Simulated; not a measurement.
FeO: the effect of functional

The system is FeO.

```
Fe O
1.0
    -1.60210    1.60210    2.08339
     1.60210   -1.60210    2.08339
     1.60210    1.60210   -2.08339
Fe O
1 1
Direct
  0.00000 0.00000 0.00000
  0.50000 0.50000 0.00000
```

The cell comes from a database or a generator and needn't be the stable form of this composition.

Alike in all runs:

```yaml
Program: an electronic-structure code
Task: band structure
Potentials_or_basis: all-electron LAPW, scalar-relativistic
Basis_error_allowed: 0.001 eV/atom
k_mesh: 12 × 12 × 12
Occupations: fermi-dirac, width 0.05 eV
Spin: collinear spin, ferromagnetic start
Starting_moments: "[3.0, 0.0] μB"
```

```tsv
functional	cutoff	pressure (GPa)
PBEsol	376 eV (chosen from the basis error)	?
LDA	375 eV (chosen from the basis error)	-22.5
r2SCAN	376 eV (chosen from the basis error)	-11.8
```

What does the run with functional PBEsol give?

Pressure -16.2 GPa.

Caveats: a cell with one magnetic atom can't hold antiferromagnetic order, which such compounds often take.

Wall-clock times with 2 atoms in the input: PBEsol band structure, 87 s; LDA band structure, 88 s; r2SCAN band structure, 16 min. They ran on 2 threads of Intel Xeon at 2.5 GHz (Skylake/Cascade Lake). Each time covers all that its run computed. The hosts were shared with other jobs. The program was a development build.
